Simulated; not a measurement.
# Cr2As under strains and displacements

All numbers below come from DFT PBEsol, scalar-relativistic, plane waves, PAW.

Plane waves to 420 eV, a k mesh through Γ of 10×10×6 on the computed 6-atom cell and Gaussian smearing (0.10 eV); collinear spin from starting moments -1.05 -1.05 1.76 1.76 0 0 μB.

Reference cell:

```xyz
6
Lattice="3.5923 0.0000 0.0000 0.0000 3.5923 0.0000 0.0000 0.0000 6.3437" Properties=species:S:1:pos:R:3 pbc="T T T"
Cr    0.0000    0.0000    0.0000
Cr    1.7961    1.7961    0.0000
Cr    1.7961    0.0000    4.2820
Cr    0.0000    1.7961    2.0617
As    1.7961    0.0000    1.7445
As    0.0000    1.7961    4.5992
```

Each variant moves atoms of this cell by the vectors given, if any (Å), and then applies a symmetric strain (tensor components, Cartesian axes). The reference cell isn't relaxed at this level. Energies are per atom at zero smearing, counted from the lowest variant. Pressure is positive in compression.

1. strain (xx yy zz yz xz xy, %) -6.70 -6.70 2.30 0.00 0.00 0.00; moves: Cr3 (0.000, 0.000, -0.084); Cr4 (0.000, 0.000, 0.084); As5 (0.000, 0.000, 0.152); As6 (0.000, 0.000, -0.152)
2. strain (xx yy zz yz xz xy, %) -0.90 -0.90 -2.40 0.00 0.00 0.00; moves: Cr3 (0.000, 0.000, 0.052); Cr4 (0.000, 0.000, -0.052); As5 (0.000, 0.000, -0.004); As6 (0.000, 0.000, 0.004)
3. strain (xx yy zz yz xz xy, %) -0.89 -0.89 8.11 0.00 0.00 0.00; moves: Cr3 (0.000, 0.000, 0.160); Cr4 (0.000, 0.000, -0.160); As5 (0.000, 0.000, 0.402); As6 (0.000, 0.000, -0.402)
4. strain (xx yy zz yz xz xy, %) 0.34 0.34 1.85 0.00 0.00 0.00; moves: Cr3 (0.000, 0.000, 0.395); Cr4 (0.000, 0.000, -0.395); As5 (0.000, 0.000, -0.178); As6 (0.000, 0.000, 0.178)

| result | ΔE (meV/atom) | P (GPa) | largest force (eV/Å) |
| --- | --- | --- | --- |
| A | 0.0 | -2.84 | 0.82 |
| B | 57.0 | 7.90 | 1.30 |
| C | 308.1 | -14.20 | 2.22 |
| D | 218.3 | 7.52 | 2.01 |

Task: Which variant gave which result?

Result: A is 2, B is 1, C is 3, D is 4.

Cost: 4 runs of about 3.3 core-minutes in all, on Intel Xeon 6975P-C (Granite Rapids) (shared hosts).